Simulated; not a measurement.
## BaC2 under changes of volume

One of the cells (23.530 Å³/atom); the others are scaled copies at fixed shape and fractional positions:

```xyz
3
Lattice="-2.2035 2.2035 3.6345 2.2035 -2.2035 3.6345 2.2035 2.2035 -3.6345" Properties=species:S:1:pos:R:3 pbc="T T T"
Ba    0.0000    0.0000    0.0000
C     0.0000    0.0000    3.0020
C     0.0000    0.0000    4.2670
```

The cell comes from a database or a generator and needn't be the stable form of this composition.

* Program: an electronic-structure code
* Functional: PBE
* Potentials or basis: built-in PAW
* Cutoff: 420 eV (not typed: the program's choice for these potentials)
* k mesh: 9 × 9 × 9
* Occupations: fermi-dirac, width 0.05 eV
* Spin: no spin polarisation

```csv
volume (Å³/atom),energy over the lowest point (meV/atom),pressure (GPa),gap on the mesh (eV),largest force (eV/Å)
22.118,13.76,3.9,1.55,1.732
22.589,4.74,2.3,1.60,1.083
23.059,0.30,0.8,1.65,0.474
23.530,0.00,-0.6,1.70,0.098
24.000,3.43,-1.8,1.74,0.635
24.471,?,?,?,?
24.942,20.12,-3.8,1.81,1.615
```

Task: What does the run at 24.471 Å³/atom give?

Result: Energy over the lowest point 10.25 meV/atom; pressure -2.9 GPa; gap on the mesh 1.78 eV; largest force 1.140 eV/Å.

Worked out: A Birch-Murnaghan fit of order 3 (a polynomial in V^(-2/3)) to the other rows has its minimum at 23.33 Å³/atom with B0 = V·E''(V) = 66 GPa and B' = 4.0 at fixed shape and positions, which overstates the stiffness. It gives 10.24 meV/atom at 24.471 Å³/atom, against the run's 10.25, and -dE/dV = -2.9 GPa, against -2.9. A straight line through the other rows of the gap, of slope 2.19 eV per unit of ln V, gives 1.78 eV, against the run's 1.78.

Energies are extrapolated to zero smearing.

Caveats: odd divisions of the mesh miss points on the zone boundary, where band edges often lie, so the gap on the mesh can be too wide; spin-orbit coupling is left out, which moves the levels of the heavy elements; forces of over 1 eV/Å show positions far from the minimum, so gaps and moduli don't describe the material at rest (some runs).

A mesh can miss the band edges.

Run times: 7 timed runs behind this (PBE single point; inputs of 3 atoms) took 7.3 to 11 s of wall time each (median 8.6 s), on 2 threads of AMD EPYC (Zen 3). Launch command: `dft run input.yaml --threads 2 --pin off --max-ram 5120MiB --backend cpu --events-out ev --progress --plain --runs-dir out`. The hosts were shared with other jobs. The program was a development build.
